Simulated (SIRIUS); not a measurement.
**ZrSeS under changes of volume**

One of the cells (25.311 Å³/atom); the others are scaled copies at fixed shape and fractional positions:

```
Zr Se S
1.0
     3.75002    0.00000    0.00000
    -1.87501    3.24762    0.00000
     0.00000    0.00000    6.23482
Zr Se S
1 1 1
Cartesian
  0.0000 0.0000 0.0780
  1.8750 1.0825 4.6972
  0.0000 2.1651 1.4596
```

The cell comes from a database or a generator and needn't be the stable form of this composition.

| Property | Result |
| --- | --- |
| Program | SIRIUS 7.12.0 |
| Functional | PBEsol |
| Potentials or basis | all-electron FP-LAPW |
| Cutoff | 180 eV |
| Basis | apw+lo standard |
| k mesh | 8 × 8 × 5 |
| Occupations | fermi-dirac, width 0.05 eV |
| Spin | no spin polarisation |

| volume (Å³/atom) | energy over the lowest point (meV/atom) | gap on the mesh (eV) |
| --- | --- | --- |
| 23.792 | 6.17 | 0.56 |
| 24.298 | 0.12 | 0.59 |
| 24.804 | 0.00 | 0.62 |
| 25.311 | 5.24 | 0.65 |
| 25.817 | 15.28 | 0.67 |
| 26.323 | ? | ? |
| 26.829 | 47.86 | 0.71 |

What does the run at 26.323 Å³/atom give?

Energy over the lowest point 29.64 meV/atom; gap on the mesh 0.69 eV.

Worked out: A Birch-Murnaghan fit of order 3 (a polynomial in V^(-2/3)) to the other rows has its minimum at 24.56 Å³/atom with B0 = V·E''(V) = 86 GPa and B' = 4.2 at fixed shape and positions, which overstates the stiffness. It gives 29.63 meV/atom at 26.323 Å³/atom, against the run's 29.64. A straight line through the other rows of the gap, of slope 1.26 eV per unit of ln V, gives 0.69 eV, against the run's 0.69.

Energies are extrapolated to zero smearing.

Caveats: an odd mesh through Γ misses points on the zone boundary, where band edges often lie; this functional lacks dispersion, which binds the layers, so the pressure and a relaxed spacing across them are unreliable. Spin-orbit coupling on Se, Zr is left out.

Timing: 7 timed runs behind this (PBEsol equation of state; inputs of 3 atoms) took 2.5 to 3.3 min of wall time each (median 2.8 min), on one thread of Arm Neoverse V2. The hosts were shared with other jobs.
